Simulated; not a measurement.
**TiSe under changes of volume**

One of the cells (26.120 Å³/atom); the others are scaled copies at fixed shape and fractional positions:

```
Se Ti
1.0
     4.17836    0.00000    0.00000
     0.00000    4.17836    0.00000
     0.00000    0.00000    5.98442
Se Ti
2 2
Direct
  0.00000 0.50000 0.76056
  0.50000 0.00000 0.23944
  0.00000 0.00000 0.00000
  0.50000 0.50000 0.00000
```

The cell comes from a database or a generator and needn't be the stable form of this composition.

| Item | Value |
| --- | --- |
| Program | unnamed code |
| Functional | PBEsol |
| Potentials or basis | all-electron LAPW, scalar-relativistic |
| Cutoff | 272 eV (chosen from the basis error) |
| Basis error allowed | 0.001 eV/atom |
| k mesh | 7 × 7 × 5 |
| Occupations | fermi-dirac, width 0.05 eV |
| Spin | no spin polarisation |

```csv
volume (Å³/atom),energy over the lowest point (meV/atom),pressure (GPa),largest force (eV/Å)
24.553,2.36,1.6,0.402
25.075,0.00,0.0,0.133
25.598,?,?,?
26.120,9.99,-2.8,0.344
26.642,21.33,-4.0,0.555
27.165,36.32,-5.1,0.751
27.687,54.54,-6.0,0.931
```

Q: What does the run at 25.598 Å³/atom give?

A: Energy over the lowest point 2.74 meV/atom; pressure -1.5 GPa; largest force 0.115 eV/Å.

Worked out: A Birch-Murnaghan fit of order 3 (a polynomial in V^(-2/3)) to the other rows has its minimum at 25.05 Å³/atom with B0 = V·E''(V) = 75 GPa and B' = 4.4 at fixed shape and positions, which overstates the stiffness. It gives 2.73 meV/atom at 25.598 Å³/atom, against the run's 2.74, and -dE/dV = -1.6 GPa, against -1.5.

Energies are extrapolated to zero smearing.

Caveats: this functional lacks dispersion, which binds the layers, so the pressure and a relaxed spacing across them are unreliable.

The runs don't all hold the same shells in valence.

Timing: 7 timed runs behind this (PBEsol single point; inputs of 4 atoms) needed 18 to 22 s of wall time each (median 21 s), on 2 threads of Arm Neoverse V1. Launch command: `dft run input.yaml --threads 2 --pin off --max-ram 8192MiB --backend cpu --events-out ev --progress --plain --runs-dir out`. The hosts were shared, so the times are rough. The program was a development build.
